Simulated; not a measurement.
Computed properties of BaN2

```xyz
6
Lattice="3.5873 -2.1982 0.0000 3.5873 2.1982 0.0000 -1.8585 0.0000 6.9967" Properties=species:S:1:pos:R:3 pbc="T T T"
Ba    3.1226   -1.3171    1.7492
Ba    2.1934    1.3171    5.2475
N     2.0464    0.6432    0.3176
N     4.1988    0.6432    3.1807
N     3.2695   -0.6432    6.6790
N     1.1172   -0.6432    3.8160
```

Atoms are numbered in the order listed.

The cell is a measured one (Crystallography Open Database entry 4327589); the temperature and pressure of the measurement aren't taken into account, and nothing was relaxed.

No spin–orbit coupling, which matters for the heavy atoms here.

All numbers are computed: DFT, PBE, all-electron LAPW, scalar-relativistic; DFT, PBE, PAW with the program's default frozen-core files, scalar-relativistic.

For LAPW: a Γ-centred 7×7×4 k mesh, Fermi–Dirac smearing of 0.03 eV, basis error target 1 meV/atom, no spin polarisation. PAW takes a cutoff of 420 eV at this cell. The runs share mesh, smearing and spin set-up. Values come from LAPW unless marked.

```json
{
  "Pressure at this cell": "12.3 kbar",
  "Band gap": "none: bands cross the Fermi level, a metal",
  "Stress xx, yy, zz (compression positive)": "1.26, 1.00, 1.44 GPa",
  "Largest force": "0.316 eV/Å on N3",
  "Density of states at the Fermi level (0.2 eV bin)": "3.26 states/eV per cell",
  "Löwdin charges (with 1.25 e of the cell spilling out of the atomic basis, so their sizes and signs hang on that basis)": "Ba1 1.77, N3 -0.57 e",
  "Bader charges (from the PAW run)": "Ba1 +1.32, N3 -0.66 e",
  "Volume per atom": "18.39 Å³"
}
```

Of two timed runs behind this (inputs of 6 atoms), the shorter needed 30 s of wall time and the longer 8.8 min, on 2 threads (processor not recorded). The program was a development build.
